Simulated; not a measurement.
A point defect in InP

Theory: DFT PBE, scalar-relativistic, plane waves, PAW. (420 eV cutoff, 2×2×2 k-mesh, Gaussian smearing of 0.02 eV, collinear spin in charge 0 alone)

Host crystal, relaxed:

```
In P
1.0
     0.00000    2.97989    2.97989
     2.97989    0.00000    2.97989
     2.97989    2.97989    0.00000
In P
1 1
Direct
  0.00000 0.00000 0.00000
  0.75000 0.75000 0.75000
```

Supercell of 54 atoms, rows in host cell vectors: 0 0 -3; 0 -3 0; -3 0 0. Atoms relax at the host's cell from a start displaced at random by 0.06 Å near the defect, so other minima may exist. The cell is small, so energies carry finite-size errors of tenths of an eV. The host's Kohn–Sham gap is 0.44 eV. Atoms are taken from and returned to the elements' standard states. Charged cells are corrected for image charges with the computed static dielectric tensor (mean 15.1) and aligned with the host's potential at far atoms (alignment terms reach 0.10 eV). No band-filling term is added, and the Fermi level counts from the host's valence band top.

Starting moments were lost in some runs.

The defect is a foreign atom on an In site at (0.000, 0.000, 0.000) of the host cell.

| charge | E_f at the valence band top (eV) | over the neutral state (eV) | moment (μB) | largest move (Å) | atoms near the site |
| --- | --- | --- | --- | --- | --- |
| 0 | 0.08 | 0.00 | 0.00 | 0.04 | 4 P at 2.54 Å |
| -1 | 0.15 | 0.07 | 0.00 | 0.04 | 4 P at 2.54 Å |

Among the charges computed the stable one is 0 at the valence band top, changing to -1 at 0.07 eV. In charge 0 the cell has partly filled bands: a level of the defect may be part filled, the carrier may sit in the host's bands, or levels may cross between the k points, so transitions that involve it are doubtful.

(1) Which element is it? Judge by the nearest distance in charge 0 and covalent radii.
A. Mg
B. Ga
C. P
D. F
E. As

## Answers

(1) A. The nearest neighbour is P at 2.54 Å, and the summed covalent radii with P are 2.26 Å for As, 1.64 Å for F, 2.29 Å for Ga, 2.48 Å for Mg, 2.14 Å for P, so Mg fits best. Bonds can miss such sums by a tenth of an ångström or more.

Cost: 3 runs of about 29 core-minutes in all, on AMD EPYC 9R45 (Zen 5) (shared hosts).